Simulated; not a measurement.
KBr: clamped-ion strain scan

Level of theory: DFT r2SCAN, scalar-relativistic, plane waves, PAW. Settings: plane waves to 500 eV, k-mesh 6×6×6 (Γ-centred), Gaussian smearing 0.05 eV. No spin polarisation. Energies are free energies at this smearing, counted from the undisturbed cell; pressure is positive in compression.

The starting cell (as given, not relaxed at this level; it stands at 0.2 GPa):

```yaml
crystal:
  lattice:
    - [0.00000, 3.29250, 3.29250]
    - [3.29250, 0.00000, 3.29250]
    - [3.29250, 3.29250, 0.00000]
  atoms:
    - { symbol: K, position: [0.00000, 0.00000, 0.00000] }
    - { symbol: Br, position: [0.50000, 0.50000, 0.50000] }
```

The cell is strained by ε times the Voigt pattern (0, 0, 0, 1, 0, 0) (xx, yy, zz, yz, xz, xy; engineering shear) with fractional coordinates fixed.

| ε | ΔE (meV/atom) |
| --- | --- |
| -0.1000 | 6.0 |
| -0.0500 | 1.5 |
| 0.0000 | 0.0 |
| 0.0125 | 0.1 |
| 0.0250 | 0.4 |
| 0.0375 | 0.8 |
| 0.0625 | 2.3 |
| 0.0750 | 3.4 |
| 0.0875 | 4.6 |

Task: Predict the pressure (GPa) at each point.

Result:
```
      ε  pressure (GPa)
-0.1000             0.2
-0.0500             0.2
 0.0000             0.2
 0.0125             0.2
 0.0250             0.2
 0.0375             0.2
 0.0625             0.2
 0.0750             0.2
 0.0875             0.2
```

Run times: 9 of the runs behind this (r2SCAN single point; inputs of 2 atoms) took 6.9 to 15 s of wall time each (median 12 s), on one thread of Arm Neoverse N1. Launch command of the longest: `dft run input.yaml --threads 1 --pin off --max-ram 2560MiB --backend cpu --events-out ev --progress --plain --runs-dir out`. The hosts were shared with other jobs. The program was a development build.
